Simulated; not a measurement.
TiAs:

```
As Ti
1.0
     3.68019    0.00000    0.00000
    -1.84009    3.18714    0.00000
     0.00000    0.00000    6.02367
As Ti
2 2
Cartesian
  0.0000 2.1248 1.5059
  1.8401 1.0624 4.5178
  0.0000 0.0000 0.0000
  0.0000 0.0000 3.0118
```

The cell is a database's computed one.

Base run:

```yaml
Program: an electronic-structure code
Functional: LDA
Potentials_or_basis: all-electron LAPW, scalar-relativistic
Cutoff: 244 eV (chosen from the basis error)
Basis_error_allowed: 0.002 eV/atom
k_mesh: 8 × 8 × 5
Occupations: fermi-dirac, width 0.05 eV
Spin: no spin polarisation
```

Its results: pressure -6.7 GPa.

Question: The run is repeated on the same cell with these changes: functional from LDA to r2SCAN. What comes out?

Answer: Pressure -0.2 GPa.

Of two timed runs behind this (inputs of 4 atoms), the shorter took 39 s of wall time and the longer 43 s, on 2 threads of AMD EPYC 7R43 (Zen 3). The hosts were shared with other jobs. The program was a development build.
